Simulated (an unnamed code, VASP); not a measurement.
# Two plane-wave programs on MgSb

File INCAR:

```
ALGO = Normal
EDIFF = 1E-6
ENCUT = 520
GGA = CA
ISIF = 2
ISMEAR = 0
LASPH = T
LCHARG = T
LELF = T
LREAL = F
LVHAR = T
LWAVE = F
NBANDS = 10
NELM = 100
PREC = Accurate
SIGMA = 0.02
```

KPOINTS

```
k-points
0
Gamma
  8 8 8
```

The input POSCAR:

```
MgSb
1.0
    0.0000000000      2.9758760000      2.9758760000
    2.9758760000      0.0000000000      2.9758760000
    2.9758760000      2.9758760000      0.0000000000
Sb Mg
1 1
Direct
    0.5000000000      0.5000000000      0.5000000000
    0.0000000000      0.0000000000      0.0000000000
```

File input.yaml:

```yaml
crystal:
  lattice:
    - [0.0, 2.975876, 2.975876]
    - [2.975876, 0.0, 2.975876]
    - [2.975876, 2.975876, 0.0]
  atoms:
    - { symbol: Sb, position: [0.5, 0.5, 0.5] }
    - { symbol: Mg, position: [0.0, 0.0, 0.0] }
hamiltonian:
  xc: lda
  pseudopotentials: { kind: paw }
kpoints:
  mp_grid: { grid: [8, 8, 8] }
scf:
  occupations: { method: gaussian, width: 0.02 }
output:
  forces: true
  stress: true
  eigenvalues: true
```

The cell comes from a database or a generator and needn't be the stable form of this composition.

Alike in both runs: task single point; functional LDA; k mesh 8 × 8 × 8; occupations gaussian, width 0.02 eV; no spin polarisation.

|  | VASP | unnamed code |
| --- | --- | --- |
| version | VASP 6.6.1 | unnamed code |
| potentials or method | VASP PAW LDA potentials, release 64 (Sb, Mg) | unnamed-code PAW |
| plane-wave cutoff (eV) | 520 | 420 |
| valence electrons in the cell | 7 | 25 |

The unnamed code gave:

```
gap on the k mesh at the Fermi level (eV) : none
pressure (GPa)                            : -3.1
```

Problem. Which values does VASP return?

Solution. gap on the k mesh at the Fermi level (eV): none; pressure (GPa): -3.2.

A gap of «none» marks a metal or a gap that the smearing closes. The two sets of potentials don't hold the same shells in valence.

Caveats: the PAW data sets come from PBE, with cores solved anew for the run's functional, which leaves a small shift of forces and pressure (unnamed code). Spin-orbit coupling is left out, which matters for the levels of Sb.

How long it took:

|  | VASP | unnamed code |
| --- | --- | --- |
| wall time | not given | 0.68 s |
| run on | 1 core | 2 threads |
| processor | Intel Xeon 6975P-C (Granite Rapids) | Arm Neoverse V2 |
| launch command | `mpirun -np 1 vasp_std > vasp.out` | `dft run input.yaml --threads 2 --pin off --max-ram 5632MiB --backend cpu --events-out ev --progress --plain --runs-dir out` |

Each run was timed once on a shared host, so it is rough. A time includes anything else that the run computed. The unnamed code was a development build. These times show the scale of the cost.
